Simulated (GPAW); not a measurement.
Runs of GPAW 26.7.0 on TiB2. The structure is hexagonal, space group P6/mmm (No. 191). The conventional cell has a = 3.029 Å, b = 3.029 Å, c = 3.228 Å, α = 90.00°, β = 90.00°, γ = 120.00°. Ti (site symmetry 6/mmm) is surrounded by 12 B at 2.38 Å. B (site symmetry -6m2) has 3 B at 1.75 Å as nearest neighbours. 

```csv
task,level,potentials or basis,U,cell,k mesh,cutoff (eV),maxiter,optimizer,fmax,max steps,target pressure,gap on the mesh (eV),pressure (GPa)
relaxation of cell and atoms,PBEsol,"PAW data sets generated in the run's folder for this functional, pw",-,relaxed to 5 GPa,7 × 7 × 6,800,150,BFGS,0.02 eV/Å,60,5 GPa,none,4.9
relaxation of cell and atoms,PBEsol,"PAW data sets generated in the run's folder for this functional, pw",-,relaxed to 30 GPa,7 × 7 × 6,800,150,BFGS,0.02 eV/Å,60,30 GPa,none,29.6
relaxation of cell and atoms,PBEsol,"PAW data sets generated in the run's folder for this functional, pw",-,relaxed to 2 GPa,7 × 7 × 6,800,150,BFGS,0.02 eV/Å,60,2 GPa,none,1.9
relaxation of cell and atoms,PBEsol,"PAW data sets generated in the run's folder for this functional, pw",-,relaxed to 20 GPa,7 × 7 × 6,800,150,BFGS,0.02 eV/Å,60,20 GPa,none,19.9
single point,LDA+U,"PAW data sets generated in the run's folder for this functional, pw",Ti d U = 8 eV,as given,8 × 8 × 7,600,120,-,-,-,-,none,(a)
relaxation of cell and atoms,PBEsol,"PAW data sets generated in the run's folder for this functional, pw",-,relaxed to 10 GPa,7 × 7 × 6,800,150,BFGS,0.02 eV/Å,60,10 GPa,none,9.9
single point,PBE,"GPAW PAW data sets (gpaw-data 1.2.1), pw",-,as given,8 × 8 × 7,600,120,-,-,-,-,none,0.3
relaxation of cell and atoms,PBEsol,"PAW data sets generated in the run's folder for this functional, pw",-,relaxed,7 × 7 × 6,800,150,BFGS,0.02 eV/Å,60,-,none,0.0
```

Alike in all rows: no spin polarisation; smearing fermi-dirac 0.05 eV.

Estimate the missing entries.

(a) -0.6.

Caveats: the real-space grid changes only in steps as the cell moves (some runs); the cutoff is short for stress and forces, so pressures can be off by a GPa or more (some runs); U without spin polarisation on a metal has little footing (some runs); the U is typed as a test and isn't derived for this compound (some runs).

A gap of «none» marks a metal or a gap under the smearing width.

Wall times with 3 atoms in the input: LDA+U single point, 30 s on one thread of Intel Xeon Platinum 8175M (Skylake/Cascade Lake); PBE single point, 35 s on one thread of Intel Xeon at 2.5 GHz (Skylake/Cascade Lake); PBEsol cell relaxation (6 runs), 56 to 88 s each on one thread of Arm Neoverse V2. The times give a sense of scale, and aren't a controlled comparison. The hosts were shared, so the times are rough.
